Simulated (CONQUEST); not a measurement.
Crystal: CrSBr.

```xyz
6
Lattice="3.5405 0.0000 0.0000 0.0000 4.7555 0.0000 0.0000 0.0000 8.3940" Properties=species:S:1:pos:R:3 pbc="T T T"
Br    1.7702    2.3777    2.8040
Br    0.0000    0.0000    5.5901
Cr    0.0000    2.3777    1.0178
Cr    1.7702    0.0000    7.3762
S     0.0000    0.0000    0.5918
S     1.7702    2.3777    7.8023
```

The cell is a database's computed one.

- Program: CONQUEST 1.3
- Task: single point
- Functional: PBE
- Potentials or basis: PseudoDojo NC PBE, DZP, grid cutoff 150 Ha
- k mesh: 8 × 6 × 3
- Occupations: fermi-dirac, width 0.05 eV
- Spin: collinear spin, ferromagnetic start
- Starting moments: [0.0, 0.0, 3.0, 3.0, 0.0, 0.0] μB

On this cell: pressure 0.1 GPa; largest force 0.098 eV/Å; net moment 6.00 μB per cell; site moments Br -0.03; Cr +3.30; S -0.27 μB; band gap on the k mesh 0.28 eV, direct.

The same run follows on a disturbed copy (atoms moved at random, drawn with an rms of 0.05 Å):

```
Br Cr S
1.0
     3.54046    0.00000    0.00000
     0.00000    4.75547    0.00000
     0.00000    0.00000    8.39404
Br Cr S
2 2 2
Direct
  0.50820 0.50590 0.33867
  0.00388 0.99245 0.66283
  0.99330 0.49263 0.12953
  0.48128 0.98669 0.87559
  0.99006 0.98947 0.07144
  0.50438 0.49998 0.93169
```

Problem. What changes?

Solution. The energy moves by +10.7 meV/atom; pressure -0.4 GPa; largest force 0.814 eV/Å; net moment 6.00 μB per cell; site moments Br -0.03; Cr +3.33, +3.32; S -0.29 μB; band gap on the k mesh 0.23 eV, indirect (least direct gap 0.25 eV).

Forces in eV/Å, atoms in the order of the input:
```
Br  -0.213 -0.070  0.269
Br  -0.263 -0.007 -0.082
Cr   0.434  0.039 -0.687
Cr   0.370  0.318  0.410
S   -0.038  0.252 -0.194
S   -0.254 -0.528  0.245
```

Stress tensor (GPa, compression positive):
```
-0.30  0.00  0.20
 0.00 -0.47  0.08
 0.20  0.08 -0.43
```

Caveats: moments can come out somewhat high in this basis; an odd mesh through Γ misses points on the zone boundary, where band edges often lie; the basis of atomic orbitals isn't converged, which shifts pressures, moduli and gaps; only a ferromagnetic start was run, and an antiferromagnetic order may lie lower in energy.

Timing: of two timed runs behind this (PBE single point), the shorter needed 4.7 min of wall time and the longer 5.6 min, on one thread of AMD EPYC 7R43 (Zen 3). Launch command: `OMP_NUM_THREADS=1 Conquest`. The hosts were shared with other jobs, which can slow a run.
